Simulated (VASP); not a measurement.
Te2Pd (Merenskyite):

```
CELL_PARAMETERS angstrom
4.03650 0.00000 0.00000
-2.01825 3.49571 0.00000
0.00000 0.00000 5.12620
ATOMIC_POSITIONS crystal
Te 0.33333 0.66667 0.25000
Te 0.66667 0.33333 0.75000
Pd 0.00000 0.00000 0.00000
```

```yaml
Program: VASP 6.6.1
Task: relaxation of cell and atoms
Functional: rev-vdW-DF2
Potentials_or_basis: VASP PAW PBE potentials, release 64 (Te, Pd)
Cutoff: 600 eV
k_mesh: 12 × 12 × 7
Occupations: methfessel-paxton, width 0.1 eV
Spin: no spin polarisation
```

At the start: pressure 5.4 GPa; volume 24.11 Å³/atom.

**Question.** Where does the relaxation end?

**Answer.** Over 11 steps the energy falls by 37.2 meV/atom and the volume is 24.71 Å³/atom (+2.5 %); space group P-3m1 (No. 164, to 0.05 Å).

The path:
```
step  energy change (eV)  largest force (eV/Å)  pressure (GPa)  volume (Å³)
   1              0.0000                1.0058            5.43        72.33
   2              0.0138                0.2403           -5.52        81.23
   3             -0.0859                0.3248           -0.66        76.36
   4             -0.0859                0.3363           -0.54        76.28
   5             -0.0975                0.2591           -0.40        75.72
   6             -0.1104                0.0467            0.12        74.36
   7             -0.1104                0.0357            0.15        74.28
   8             -0.1110                0.0229           -0.33        74.54
   9             -0.1110                0.0126           -0.23        74.49
  10             -0.1116                0.0091           -0.08        74.24
  11             -0.1117                0.0078           -0.03        74.12
```

Final structure:
```
Te Pd
1.0
     4.07311    0.00000    0.00000
    -2.03655    3.52741    0.00000
     0.00000    0.00000    5.15856
Te Pd
2 1
Direct
  0.33333 0.66667 0.26693
  0.66667 0.33333 0.73307
  0.00000 0.00000 0.00000
```

Caveat: the PAW data sets were made with another functional, which shifts forces and pressure a little.

Run time: a run of the rev-vdW-DF2 cell relaxation behind this (3 atoms in its input) needed 30 min on one MPI rank of AMD EPYC 7571. The command was `mpirun -np 1 vasp_std > vasp.out`. The host was shared, so the time is rough.
